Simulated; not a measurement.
# InSb: what symmetry allows forces and stress to be

```
In Sb
1.0
     5.58142    0.00000    0.00000
     0.00000    5.98509    0.00000
     0.00000    0.00000    3.40792
In Sb
2 2
Direct
  0.00000 0.00000 0.93643
  0.50000 0.50000 0.10664
  0.00000 0.50000 0.30333
  0.50000 0.00000 0.65360
```

Level of theory: DFT PBE, scalar-relativistic, plane waves, PAW.

Cutoff 420 eV; k points 8×8×14 on the computed 4-atom cell (Γ-centred); Gaussian smearing, width 0.10 eV; no spin polarisation.

This distorted cell has space group Pmm2, with 4 operations.

Question: Without a calculation: in which directions can each atom feel a force?

Answer: A force must be left unchanged by every operation that keeps its atom in place, so it lies in the space that those operations leave fixed. Atoms that the group maps onto each other feel forces of one size.
```json
{"atom": "In1", "site symmetry": "mm2", "operations at the site": "4", "equivalent to atom": "1", "allowed force (Cartesian)": "along (0.00, 0.00, 1.00)"}
{"atom": "In2", "site symmetry": "mm2", "operations at the site": "4", "equivalent to atom": "2", "allowed force (Cartesian)": "along (0.00, 0.00, 1.00)"}
{"atom": "Sb3", "site symmetry": "mm2", "operations at the site": "4", "equivalent to atom": "3", "allowed force (Cartesian)": "along (0.00, 0.00, 1.00)"}
{"atom": "Sb4", "site symmetry": "mm2", "operations at the site": "4", "equivalent to atom": "4", "allowed force (Cartesian)": "along (0.00, 0.00, 1.00)"}
```

That leaves 4 independent force components of 12, tied by 1 condition that the forces sum to zero, so 3 remain. A relaxation in this cell that keeps the symmetry moves the atoms in these directions alone.

Question: And the stress tensor?

Answer: It must be invariant under the point group, which leaves 3 independent components: yz, xz, xy vanish.

Question: Do the computed values obey this?

Answer: Yes. Forces (eV/Å):
```
In1  0.000  0.000  0.255
In2  0.000  0.000 -0.314
Sb3  0.000  0.000  0.042
Sb4  0.000  0.000  0.018
```

Stress (GPa, compression positive, xx yy zz yz xz xy): 6.42 -3.41 -1.60 0.00 0.00 0.00. The program imposes the same operations on density, forces and stress, so this confirms the analysis and is no independent test of the calculation.

This form isn't the usual stable structure of the compound.

Timing: the PBE single point behind this (4 atoms in its input) needed 32 s of wall time on one thread (processor not recorded). Command: `dft run input.yaml --threads 1 --pin off --max-ram 1331MiB --backend cpu --events-out ev --progress --plain --runs-dir out`. The program was a development build.
